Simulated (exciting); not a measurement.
A run of exciting sodium is set up as follows.

input.xml

```xml
<input>
  <title>LiPd</title>
  <structure speciespath="./" tshift="false">
    <crystal scale="1">
      <basevect>5.229439104677 0.000000000000 0.000000000000</basevect>
      <basevect>-2.614719552338 4.528827112208 0.000000000000</basevect>
      <basevect>0.000000000000 0.000000000000 7.805702730379</basevect>
    </crystal>
    <species speciesfile="Pd.xml" rmt="2.3">
      <atom coord="0.333333333300 0.666666666700 0.500000000000"/>
    </species>
    <species speciesfile="Li.xml" rmt="1.7">
      <atom coord="0.000000000000 0.000000000000 0.000000000000"/>
    </species>
  </structure>
  <groundstate do="fromscratch" ngridk="11 11 7" rgkmax="7" gmaxvr="14" lmaxapw="10" lmaxmat="10" lmaxvr="8" xctype="GGA_PBE" stype="Gaussian" swidth="0.00073499" nempty="14" ValenceRelativity="zora" epsengy="1e-05" epspot="1e-05" maxscl="60" tforce="true" outputlevel="high"/>
</input>
```

Potentials or basis: all-electron LAPW+lo, shipped species files, valence relativity zora.

Run with:

```bash
$ OMP_NUM_THREADS=1 exciting_smp
```

What does it give for the band gap on the k mesh?

None (metal or under the smearing width).

Run time: the PBE single point behind this (2 atoms in its input) took 3.2 min of wall time on one thread of Arm Neoverse V2. The host was shared, so the time is rough.
